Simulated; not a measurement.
**Perturbing TaNO**

Base: a structure deposited in the COD whose atoms were relaxed with PBE, the cell held.

```
CELL_PARAMETERS angstrom
4.99000 0.00000 0.00000
0.00000 5.05000 0.00000
-0.88509 0.00000 5.12412
ATOMIC_POSITIONS crystal
Ta 0.29376 0.04564 0.21586
Ta 0.70624 0.54564 0.28414
Ta 0.70624 0.95436 0.78414
Ta 0.29376 0.45436 0.71586
N 0.44283 0.75590 0.47980
N 0.55717 0.25590 0.02020
N 0.55717 0.24410 0.52020
N 0.44283 0.74410 0.97980
O 0.06209 0.32582 0.34672
O 0.93791 0.82582 0.15328
O 0.93791 0.67418 0.65328
O 0.06209 0.17418 0.84672
```

Atoms are numbered from 1 in the order listed; like atoms form one site, named after its first atom.

The numbers come from a DFT calculation (PBE, plane waves and PAW, scalar-relativistic, 420 eV cutoff, Γ-centred 6×6×6 k-points, Fermi–Dirac smearing 0.02 eV).

Gradients in 10²¹ V/m²:

| site | atoms | V_zz base | η base | V_zz variant | η variant |
| --- | --- | --- | --- | --- | --- |
| Ta | 1, 2, 3, 4 | -13.25 | 0.80 | -13.03 | 0.65 |
| N | 5, 6, 7, 8 | 1.12 | 0.48 | 1.14 | 0.40 |
| O | 9, 10, 11, 12 | -2.94 | 0.87 | -2.99 | 0.86 |

Problem. Which change was made?
A. z stretched by 1 %, ions relaxed
B. volume scaled by 0.98, ions relaxed
C. volume scaled by 1.06, ions relaxed
D. z compressed by 1 %, ions relaxed

Solution. A. The largest change of V_zz is on Ta, from -13.25 to -13.03. In per cent, |V_zz| changes by -2 on Ta, +1 on N, +2 on O (all sites that start above 0.5). Where |V_zz| stays above 0.1, η moves most on Ta, from 0.80 to 0.65.

Without spin–orbit coupling the gradients at and beside Ta can be off by some per cent, at some sites by more. With these PAW files V_zz is typically within 2 to 3 % of all-electron values, but misses above 10 % occur on Ta.

Timing: 5 timed runs behind this (inputs of 12 atoms) took 35 to 68 s of wall time each (median 47 s), on 4 threads of Arm Neoverse V1 or Intel Xeon Platinum 8259CL (Skylake/Cascade Lake). Launch command: `dft run input.yaml --threads 4 --pin off --max-ram 8192MiB --backend cpu --events-out ev --progress --plain --runs-dir out`. The hosts were shared, so the times are rough. The program was a development build.
